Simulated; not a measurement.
**YHSe: how the free axis answers a strain**

YHSe, P-6m2, a = 3.844 Å, c = 3.917 Å. The structure is a Materials Project entry; whether it is the stable form wasn't checked. The program: PBE, PAW, 420 eV, Γ-centred 9×9×8 mesh on 3 atoms, Gaussian smearing 0.02 eV; no spin polarisation. Series: biaxial strain in the a-b plane, c and atoms relaxed; x is the strain in per cent. y is the change of c in per cent of 3.917 Å.

| x (%) | y (%) |
| --- | --- |
| -3.0 | ? |
| -2.0 | 0.79 |
| -1.0 | 0.38 |
| 0.0 | 0.00 |
| 1.0 | -0.37 |
| 2.0 | -0.73 |
| 3.0 | -1.06 |

**Question.** Fit y = c1 x + c2 x² to the other rows, say what c1 measures, and predict the missing y.

**Answer.** Least squares on the rows shown. y = −0.3782 x + 0.008022 x². With no stress along c, c1 = −2C13/C33 = -0.378. At x = -3.0 the fit asked for gives 1.21 %. The run gave 1.20 %, so the fit is 0.01 % too high, a small miss on the scale of the series.

Time and hardware: 14 of the runs behind this (inputs of 3 atoms) needed 6.3 to 25 s of wall time each (median 11 s), on one thread (processor not recorded). The program was a development build.
